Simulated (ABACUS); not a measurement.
Runs of ABACUS 3.10.1 on Cu. Symmetry: Fm-3m, No. 225, cubic system. The conventional cell has a = 3.615 Å, b = 3.615 Å, c = 3.615 Å, α = 90.00°, β = 90.00°, γ = 90.00°. Cu (site symmetry m-3m) has 12 Cu at 2.56 Å as nearest neighbours. 

```csv
task,level,cell,k mesh,cutoff (eV),symmetry key,max steps of the relaxation,force threshold,optimiser,stress threshold,mesh quality,gap on the mesh (eV),pressure (GPa),relaxed volume (Å³/atom)
single point,r2SCAN,as given,8 × 8 × 8,1442,1,-,-,-,-,coarse,none,-4.2,-
relaxation of cell and atoms,WC,relaxed,10 × 10 × 10,1252,1,60,0.01 eV/Å,cg,0.2 kbar,not flagged,none,0.0,11.34
relaxation of cell and atoms,r2SCAN,relaxed,8 × 8 × 8,1442,1,60,0.01 eV/Å,cg,0.5 kbar,coarse,none,0.0,(a)
single point,TASK,as given,8 × 8 × 8,1442,1,-,-,-,-,coarse,none,584.4,-
```

Alike in all rows: potentials or basis SG15 ONCV 1.2 PBE, plane waves; no spin polarisation; smearing fermi-dirac 0.05 eV.

Q: Estimate the missing entries.

A: (a) 11.48.

Caveats: some runs use coarse meshes; the potentials were made for another functional, which shifts forces and pressure; the pressure on the cell as given is tens of GPa (some runs).

A gap of «none» marks a metal or a gap under the smearing width.

Wall times: r2SCAN band structure, 6.6 s; TASK band structure, 11 s; WC cell relaxation, 14 s; r2SCAN cell relaxation, 19 s. They ran on 4 MPI ranks of Intel Xeon Platinum 8488C (Sapphire Rapids) or Intel Xeon Platinum 8559C (Emerald Rapids). Each time covers all that its run computed. The hosts were shared, so the times are rough.
